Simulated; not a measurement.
# PbO (Litharge) (P4/nmm): a series of runs

The runs below take PbO (Litharge) through phonons, elastic constants, with PBE, LDA.

Program: an electronic-structure code. These are calculated values, not measurements. Logs are shortened: lines on timing, memory, paths and dates and some standing lists are left out, and cuts for length are marked.

## Step 1: The structure

Symmetry: P4/nmm, No. 129, tetragonal system. Conventional cell: a = 3.990 Å, b = 3.990 Å, c = 5.010 Å, α = 90.00°, β = 90.00°, γ = 90.00°. Pb (site symmetry 4mm) has 4 O at 2.33 Å as nearest neighbours. O (site symmetry -4m2) is surrounded by 4 Pb at 2.33 Å.

## Step 2: Phonons, PBE

The input, input.yaml:

```yaml
crystal:
  lattice:
    - [3.99, 0.0, 0.0]
    - [0.0, 3.99, 0.0]
    - [0.0, 0.0, 5.01]
  atoms:
    - { symbol: Pb, position: [0.5, 0.0, 0.76] }
    - { symbol: Pb, position: [0.0, 0.5, 0.24] }
    - { symbol: O, position: [0.5, 0.5, 0.0] }
    - { symbol: O, position: [0.0, 0.0, 0.0] }
hamiltonian:
  xc: pbe
  pseudopotentials: { kind: paw }
kpoints:
  mp_grid: { grid: [5, 5, 5] }
scf:
  occupations: { method: fixed }
phonons:
  method: dfpt
  dielectric: true
  rigid_motions: translations
```

Potentials or basis: built-in PAW.

Run with:

```console
dft run input.yaml --threads 2 --pin off --max-ram 5632MiB --backend cpu --events-out ev --progress --plain --runs-dir out
```

What it wrote:

```text
Warning: RAYON_NUM_THREADS=2 ignored (pool sized by the plan → 2); use --threads N
Engine: dft, x86_64-unknown-linux-gnu
Pseudopotentials: kind: paw
Pseudopotential: Pb, paw, valence charge 14, recommended cutoff 420 eV (normal), Pb.paw
Pseudopotential: O, paw, valence charge 6, recommended cutoff 420 eV (normal), O.paw
Functional definition: PBE
  parameter kappa = 0.804
  parameter beta = 0.06672455060314922
  exchange = pbe_x(kappa = kappa, mu = beta*pi^2/3)
  correlation = pbe_c(beta = beta)
Crystal: 4 atoms, lattice volume = 79.760 Å³
Basis set: ecut = 420 eV, 1569 PW (Γ), exchange–correlation on 60×60×72 points (8 copies of the dense FFT grid, shifted against one another)
Bands: 24, of which v1, the nominal top of the filled ones, is band 20 counted from 1 (19 counted from 0)
Symmetry: 16 space group operations
k-points: 39 of 125 (irreducible under 2 space group operations, time reversal used)
Non-local potential: Pb, projectors of the file, l = 0: 2, l = 1: 2, l = 2: 2, l = 3: 2
Non-local potential: O, projectors of the file, l = 0: 2, l = 1: 2, l = 2: 1
PAW form: soft (Blöchl's): semilocal exchange-correlation on the pseudo side does not see the compensation charge
PAW one-centre angular grid: Pb, 590 points (default); XC on 64 Gauss nodes
PAW one-centre angular grid: O, 110 points (default); XC on 64 Gauss nodes
Initial density: superposition of atomic densities (neutral atoms: chi_scale 0, normalization atom), corrected by the library's trained network
Initial wavefunctions: pseudopotential atomic-orbital guess
Functional: x = pbe(κ = 0.804, μ = 0.2195149727645171), c = pbe(β = 0.06672455060314922)
SCF iter   1: F=—  HF=-24947.068960 eV  |F-HF|=—  |Δ(HF+E_count)|=         —  Δρ=1.54e-3  dr2=1.47e-3  ethr=1.77e-3  ⟨swp⟩=5.1  Hψ=3585  notcnv=0  defer=72
preconditioner: auto → Resta (q_TF=auto, 2.432 Å⁻¹)  ε∞=4.0  [insulator: Δε(μ)=1.611 eV  Ē_g=15.286 eV  n_scr=18 (ndim 8)  ℏωp=26.3 eV  f_vac=0.036  ε∞_Penn≈4.0]
SCF iter   2: F=—  HF=-24947.070251 eV  |F-HF|=—  |Δ(HF+E_count)|=   1.29e-3  Δρ=7.40e-4  dr2=2.37e-4  ethr=3.67e-6  ⟨swp⟩=2.7  Hψ=2198  notcnv=0  defer=75
SCF iter   3: F=—  HF=-24947.070414 eV  |F-HF|=—  |Δ(HF+E_count)|=   1.63e-4  Δρ=2.59e-4  dr2=3.92e-5  ethr=5.93e-7  ⟨swp⟩=2.0  Hψ=1626  notcnv=0  defer=75
SCF iter   4: F=—  HF=-24947.070428 eV  |F-HF|=—  |Δ(HF+E_count)|=   1.38e-5  Δρ=1.08e-4  dr2=7.02e-6  ethr=9.80e-8  ⟨swp⟩=2.0  Hψ=1240  notcnv=0  defer=72
SCF iter   5: F=—  HF=-24947.070432 eV  |F-HF|=—  |Δ(HF+E_count)|=   4.87e-6  Δρ=2.26e-5  dr2=5.03e-7  ethr=1.75e-8  ⟨swp⟩=2.0  Hψ=1233  notcnv=0  defer=67
SCF iter   6: F=—  HF=-24947.070432 eV  |F-HF|=—  |Δ(HF+E_count)|=   9.24e-7  Δρ=5.87e-6  dr2=4.29e-8  ethr=1.26e-9  ⟨swp⟩=2.1  Hψ=1339  notcnv=0  defer=57
SCF iter   7: F=—  HF=-24947.070432 eV  |F-HF|=—  |Δ(HF+E_count)|=   6.18e-8  Δρ=1.63e-6  dr2=2.89e-9  ethr=1.07e-10  ⟨swp⟩=2.2  Hψ=1599  notcnv=0  defer=57
SCF iter   8: F=—  HF=-24947.070432 eV  |F-HF|=—  |Δ(HF+E_count)|=   4.45e-9  Δρ=4.21e-7  dr2=1.88e-10  ethr=7.23e-12  ⟨swp⟩=2.6  Hψ=1700  notcnv=0  defer=57
SCF iter   9: F=-24947.070432 eV  HF=-24947.070432 eV  |F-HF|=7.28e-12  |Δ(HF+E_count)|=  3.78e-10  Δρ=9.20e-8  dr2=7.96e-12  ethr=1.00e-12  ⟨swp⟩=10.0  Hψ=6112  notcnv=0
SCF 1 converged in 9 iterations: F = -24947.070432 eV  dr2 = 7.96e-12
NSCF: frozen V_eff on 7 k-points
DFPT response loops at Γ: preconditioner auto → Resta (q_TF=auto, 2.432 Å⁻¹)  ε∞=6.1 (no band partly filled); β = 1.00, the filter's whole step (`scf.mixing.beta` (0.50) is not read by the response loops at its default; to damp them type it under 1.00, their step now; it binds the ground state too); Broyden in place of MSR1
── the response to a field inside a basis, on 6×6×6 k-points: an SCF that follows is theirs, and a resumed run solves both again ──
Bands: 21, of which v1, the nominal top of the filled ones, is band 20 counted from 1 (19 counted from 0)
k-points: 18 of 216
Initial density: handed on by an earlier stage of this run
Initial wavefunctions: pseudopotential atomic-orbital guess (no wavefunctions were taken with the density)
Eigensolver: Dense (18 Hₖ)
SCF iter   1: F=—  HF=-24947.058046 eV  |F-HF|=—  |Δ(HF+E_count)|=         —  Δρ=2.77e-4  dr2=1.29e-5  ethr=1.00e-1
preconditioner: auto → Resta (q_TF=auto, 2.432 Å⁻¹)  ε∞=4.6  [insulator: Δε(μ)=1.609 eV  Ē_g=13.862 eV  n_scr=18 (ndim 8)  ℏωp=26.3 eV  f_vac=0.036  ε∞_Penn≈4.6]
SCF iter   2: F=—  HF=-24947.058047 eV  |F-HF|=—  |Δ(HF+E_count)|=   1.03e-6  Δρ=1.23e-4  dr2=6.16e-6  ethr=3.24e-8
SCF iter   3: F=—  HF=-24947.058048 eV  |F-HF|=—  |Δ(HF+E_count)|=   4.20e-7  Δρ=6.36e-5  dr2=6.99e-7  ethr=1.54e-8
SCF iter   4: F=-24947.058048 eV  HF=-24947.058048 eV  |F-HF|=1.09e-8  |Δ(HF+E_count)|=   1.90e-7  Δρ=3.49e-6  dr2=1.08e-8  ethr=1.75e-9
SCF 1 converged in 4 iterations: F = -24947.058048 eV  dr2 = 1.08e-8
DFPT response loops at Γ: mixed as the last ones told, above
WARN: field response: ε∞ stands inside a basis, on 6×6×6 points; the force constants stand on the 5×5×5 k-mesh, whose period is 11.69 times the interband length at k = (0.0000, 0.2000, 0.4000), direct gap 3.224 eV, under 14: take them and everything formed from them as unconverged, and compare with a denser kpoints.mp_grid
SCF converged after 9 iterations
Free energy (F): -24947.070432 eV
Harris-Foulkes:  -24947.070432 eV  (|F-HF|=7.28e-12)
Internal energy: -24947.070432 eV  (E = F + TS)
E sigma→0 (E₀):  -24947.070432 eV
Fermi energy:    8.472704 eV
--- Per-component energies (eV) ---
  E_band       = -104.771733
  E_kinetic    = 927.715300
  E_local      = -3095.310036  (includes V_loc(G=0)·N_el)
  E_nonlocal   = 798.280155
  E_hartree    = 1230.191265
  E_xc         = -588.566198
  E_vxc        = -452.566655  (∫ρ·V_xc dr)
  E_paw        = -21129.015780  (= ΣΔE_a)
  E_vpaw       = -743.277856  (= ΣTr[D̂ρ^β])
  E_aug_tail   = 0.004830  (compensation charges beyond the density's cutoff)
  E_ewald      = -3090.369968
  E_smearing   = -0.000000  (= −TS)
  E_closure    = 0.000000  (closes the sum)
  Σ components = -24947.070432   (vs F -24947.070432, Δ=0.00e0)
--- Band table (eV; the first three rows and the last of 39) ---
  k-point 0: bands = ["-9.7826", "-9.2821", "-7.5418", "-7.5418", "-7.4830", "-7.4697", "-7.3975", "-7.3227", "-7.3208", "-7.3208", "-7.3005", "-5.9866", "1.3602", "1.7320", "4.3139", "4.3139", "6.8221", "6.9046", "6.9046", "8.4727", "10.9005", "14.0131", "14.0131", "14.0871"]
  k-point 1: bands = ["-9.7738", "-9.2761", "-7.5260", "-7.5260", "-7.4820", "-7.4675", "-7.3892", "-7.3397", "-7.3397", "-7.3287", "-7.3089", "-5.9813", "0.5002", "2.8350", "4.3696", "4.3696", "6.8074", "6.8960", "6.8960", "8.2521", "10.6554", "13.2004", "13.2004", "13.7114"]
  k-point 2: bands = ["-9.7596", "-9.2662", "-7.5019", "-7.4899", "-7.4899", "-7.4370", "-7.3809", "-7.3809", "-7.3695", "-7.3434", "-7.3288", "-5.9728", "-0.0677", "3.9246", "4.4645", "4.4645", "6.7847", "6.8790", "6.8790", "7.6706", "10.5274", "12.5073", "12.5073", "12.8540"]
  k-point 38: bands = ["-9.4665", "-9.4240", "-7.4493", "-7.4427", "-7.4016", "-7.3713", "-7.3466", "-7.3308", "-7.3212", "-7.3186", "-6.6503", "-6.4748", "0.4349", "0.6474", "4.6223", "5.0894", "6.4779", "6.9028", "7.0524", "7.4694", "10.5509", "10.5626", "13.5209", "14.0539"]
--- Phonons (Γ-DFPT): 4 representative perturbations + reference, on 39 of 125 k-points (Σ response iterations 13) ---
  k mesh reduced under 2 symmetry operations, with k and −k counted as one. Each operation leaves every solved perturbation unchanged. A smaller set is not considered because the run solves the response to a homogeneous field
  ASR residual: 6.856e-5 → 0.000e0 eV/Å²; symmetrization residual: 4.340e-6 eV/Å²
  ASR residual per site (eV/Å²): 2.34e-5 2.34e-5 6.86e-5 6.86e-5
  Γ frequencies (cm⁻¹): 0.00 0.00 0.00 82.46 82.46 146.93 252.40 252.40 334.46 384.96 412.18 412.18
  ε∞ (high-frequency dielectric tensor):
        6.865305     0.000000     0.000000
        0.000000     6.865305     0.000000
        0.000000     0.000000     6.265684
  ε⁰ (static dielectric tensor: ions relaxed, cell fixed):
       19.844260    -0.000000    -0.000000
       -0.000000    19.844260     0.000000
       -0.000000     0.000000     9.305451
  ε⁰ − ε∞ (ionic part):
       12.978955    -0.000000    -0.000000
       -0.000000    12.978955     0.000000
       -0.000000     0.000000     3.039767
  softest optical mode at Γ: 82.46 cm⁻¹; the repairs (sum rule, projections) moved no ω² at Γ by more than (1.43 cm⁻¹)²
  Born effective charges Z* (e; rows j = field, columns β = displacement):
    site 0:
         3.15481    0.00000    0.00000
        -0.00000    3.15481   -0.00000
         0.00000   -0.00000    2.32862
    site 1:
         3.15481    0.00000   -0.00000
        -0.00000    3.15481    0.00000
         0.00000    0.00000    2.32862
    site 2:
        -3.15481   -0.00000    0.00000
         0.00000   -3.15481   -0.00000
         0.00000    0.00000   -2.32862
    site 3:
        -3.15481   -0.00000   -0.00000
         0.00000   -3.15481    0.00000
        -0.00000    0.00000   -2.32862
  Z* charge neutrality: 4.342e-3 e pre-enforcement
  solved inside a basis spanned on kpoints, on 6×6×6 k-points, its susceptibility summed on 12×12×10: ε∞ is read to err by 2.1e-2, Z* by 1.8e-2 e (field_mesh: kpoints solves on kpoints); Z* is corrected for what the basis lacks
  optical modes at Γ without the LO–TO term, one row a degenerate level:
      ω (cm⁻¹)  modes    IR ((D/Å)²/amu)
         82.46      2             0.0000
        146.93      1             0.0000
        252.40      2            61.8413
        334.46      1             0.0000
        384.96      1            16.8462
        412.18      2             0.0000
  optical modes at Γ + LO–TO along q̂ = [1.0000, 0.0000, 0.0000]:
      ω (cm⁻¹)  modes    IR ((D/Å)²/amu)
         82.46      2             0.0000
        146.93      1             0.0000
        252.40      1            30.9206
        334.46      1             0.0000
        384.96      1            16.8462
        412.18      2             0.0000
        429.12      1            30.9206
  optical modes at Γ + LO–TO along q̂ = [0.0000, 1.0000, 0.0000]:
      ω (cm⁻¹)  modes    IR ((D/Å)²/amu)
         82.46      2             0.0000
        146.93      1             0.0000
        252.40      1            30.9206
        334.46      1             0.0000
        384.96      1            16.8462
        412.18      2             0.0000
        429.12      1            30.9206
  optical modes at Γ + LO–TO along q̂ = [0.0000, 0.0000, 1.0000]:
      ω (cm⁻¹)  modes    IR ((D/Å)²/amu)
         82.46      2             0.0000
        146.93      1             0.0000
        252.40      2            61.8413
        334.46      1             0.0000
        412.18      2             0.0000
        469.14      1            16.8462
```

It took 2.2 min on 2 threads of Intel Xeon at 2.50GHz (Skylake/Cascade Lake), shared host; peak memory 0.7 GiB.

Results:

```yaml
Free_energy: -24947.0704 eV
Band_gap_on_the_k_mesh: 1.61 eV, indirect (least direct gap 2.40 eV)
Electronic_dielectric_tensor_diagonal: 6.87, 6.87, 6.27
Born_charges_mean_of_the_diagonal: Pb +2.88; O -2.88 e
Highest_phonon_frequency_at_Γ_LO-TO_splitting_left_out: 412 cm⁻¹
Static_dielectric_tensor_diagonal: 19.84, 19.84, 9.31
```

Phonon frequencies in cm⁻¹ (negative: imaginary):
| q point | frequencies |
| --- | --- |
| (0.000, 0.000, 0.000) | 0 0 0 82 82 147 252 252 334 385 412 412 |

Electronic dielectric tensor:
```
6.87 0.00 0.00
0.00 6.87 0.00
0.00 0.00 6.27
```

Born effective charge tensors (e):
atom 1, Pb
```
3.15 0.00 0.00
0.00 3.15 0.00
0.00 0.00 2.33
```
atom 2, Pb
```
3.15 0.00 0.00
0.00 3.15 0.00
0.00 0.00 2.33
```
atom 3, O
```
-3.15  0.00  0.00
 0.00 -3.15  0.00
 0.00  0.00 -2.33
```
atom 4, O
```
-3.15  0.00  0.00
 0.00 -3.15  0.00
 0.00  0.00 -2.33
```

Static dielectric tensor, electrons and zone-centre modes:
```
19.84  0.00  0.00
 0.00 19.84  0.00
 0.00  0.00  9.31
```

Caveat: odd divisions of the mesh miss points on the zone boundary, where band edges often lie, so the gap on the mesh can be too wide; spin-orbit coupling is left out, which as a rule narrows the gap of such compounds by several tenths of an eV. A k mesh can miss the band edges.

## Step 3: Elastic constants, LDA

Edit input.yaml of step 2 so:

```diff
@@ -11,3 +11,3 @@
 hamiltonian:
-  xc: pbe
+  xc: lda
   pseudopotentials: { kind: paw }
@@ -17,5 +17,7 @@
   occupations: { method: fixed }
-phonons:
-  method: dfpt
-  dielectric: true
-  rigid_motions: translations
+output:
+  forces: true
+  stress: true
+elastic:
+  mode: relaxed_ion
+  stencil: two_point
```

Potentials or basis: built-in PAW.

Run with:

```console
dft run input.yaml --threads 2 --pin off --max-ram 5632MiB --backend cpu --events-out ev --progress --plain --runs-dir out
```

Wall time 2.4 min (2 threads of Intel Xeon at 2.50GHz (Skylake/Cascade Lake), shared host); peak memory 0.41 GiB.

Results (log left out):

* Free energy: -24314.5562 eV
* Pressure: -1.6 GPa
* Band gap on the k mesh: 1.77 eV, indirect (least direct gap 2.17 eV)
* Voigt bulk modulus: 36 GPa

Stress tensor (GPa, compression positive):
```
-2.01  0.00  0.00
 0.00 -2.01  0.00
 0.00  0.00 -0.84
```

Levels at points of the mesh, in eV from the valence-band top:
| k point | band 16 | band 17 | band 18 | band 19 | band 20 | band 21 | band 22 | band 23 | band 24 |
| --- | --- | --- | --- | --- | --- | --- | --- | --- | --- |
| (0.00, 0.00, 0.00) | -4.33 | -1.70 | -1.70 | -1.66 | 0.00 | 2.31 | 5.29 | 5.74 | 5.74 |

Elastic tensor in Voigt notation (GPa, in the Cartesian axes of the cell as first typed):
```
68 62 11  0  0  0
62 68 11  0  0  0
12 12 16  0  0  0
 0  0  0 14  0  0
 0  0  0  0 14  0
 0  0  0  0  0 59
```

Caveat: odd divisions of the mesh miss points on the zone boundary, where band edges often lie, so the gap on the mesh can be too wide; the pressure holds a Pulay correction of +0.4 GPa for the finite cutoff; spin-orbit coupling is left out, which as a rule narrows the gap of such compounds by several tenths of an eV; the PAW data sets come from PBE, with cores solved anew for the run's functional, which leaves a small shift of forces and pressure.
